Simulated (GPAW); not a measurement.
# SiRu: single point with PBE

The system is SiRu.

```
Ru Si
1.0
     2.91612    0.00000    0.00000
     0.00000    2.91612    0.00000
     0.00000    0.00000    2.91612
Ru Si
1 1
Direct
  0.99324 0.98727 0.99249
  0.49619 0.51272 0.50974
```

The cell comes from a database or a generator and needn't be the stable form of this composition.

The cell isn't the ideal one: atoms moved at random, drawn with an rms of 0.05 Å.

| Quantity | Value |
| --- | --- |
| Program | GPAW 26.7.0 |
| Task | single point |
| Functional | PBE |
| Potentials or basis | GPAW PAW data sets (gpaw-data 1.2.1) |
| Cutoff | 600 eV |
| Basis | pw |
| k mesh | 9 × 9 × 9 |
| Occupations | fermi-dirac, width 0.05 eV |
| Spin | no spin polarisation |

The pressure is 7.7 GPa and the largest force is 0.483 eV/Å. The band gap on the k mesh is none (metal or under the smearing width).

Forces in eV/Å, atoms in the order of the input:
```
Ru   0.047  0.397  0.271
Si  -0.047 -0.397 -0.271
```

Stress tensor (GPa, compression positive):
```
7.76 0.17 0.12
0.17 7.55 1.01
0.12 1.01 7.67
```

Levels at points of the mesh, in eV from the Fermi level:
| k point | band 8 | band 9 | band 10 | band 11 | band 12 | band 13 |
| --- | --- | --- | --- | --- | --- | --- |
| (0.00, 0.00, 0.00) | -1.01 | -0.99 | -0.97 | 2.61 | 2.61 | 2.63 |

It took 2.2 min on 1 thread of Arm Neoverse V1, with other jobs on the host, peak memory 0.29 GiB.
